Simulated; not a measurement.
## Structure relaxation of Zr2Al3

Method: DFT PBE, scalar-relativistic, plane waves, PAW. Cutoff 420 eV, Γ-centred k mesh, Gaussian smearing, no spin polarisation in the final step.

This is the end of a relaxation of cell and atoms.

```xyz
10
Lattice="0.0000 6.9793 2.7917 4.8138 0.0000 2.7917 4.8138 6.9793 0.0000" Properties=species:S:1:pos:R:3 pbc="T T T"
Zr    4.1661   11.2050    2.7610
Zr    5.4615    2.7536    2.7610
Zr    3.0546    7.7153    4.1568
Zr    6.5730    6.2432    4.1568
Al    4.8138    6.9793    0.7251
Al    2.4069    3.4896    2.1210
Al    4.1567    5.3750    2.8091
Al    5.4709    8.5835    2.8091
Al    7.8778    8.8646    4.2049
Al    6.5636   12.0732    4.2049
```

Energies over the elements count from the elements' standard structures at the same level, with no empirical corrections.

Q: What space group does it have?

A: Fdd2 (No. 43). Conventional cell: a = 9.628 Å, b = 13.959 Å, c = 5.583 Å. Around Zr lie 9 Al at 2.88–3.21 Å and 4 Zr at 3.41–3.44 Å (next Zr at 3.81 Å); Al on Wyckoff site a (2 atoms of the primitive cell) has 4 Al at 2.66–2.71 Å, 4 Zr at 2.88–2.93 Å and 2 Zr at 3.21 Å; Al on Wyckoff site b (4 atoms of the primitive cell) has 4 Al at 2.66–2.80 Å and 6 Zr at 2.90–3.06 Å.

Q: How far does it lie from the elements in energy?

A: -0.52 eV/atom.

Q: Is it a metal?

A: Yes, bands cross the Fermi level on the 8×8×8 mesh.

The final run used a 8×8×8 mesh on its 10-atom cell and 0.10 eV smearing. For metals, differences of a few meV/atom aren't resolved.

Cost: 2 runs of about 5.4 core-minutes in all, on Intel Xeon Platinum 8488C (Sapphire Rapids) (shared hosts).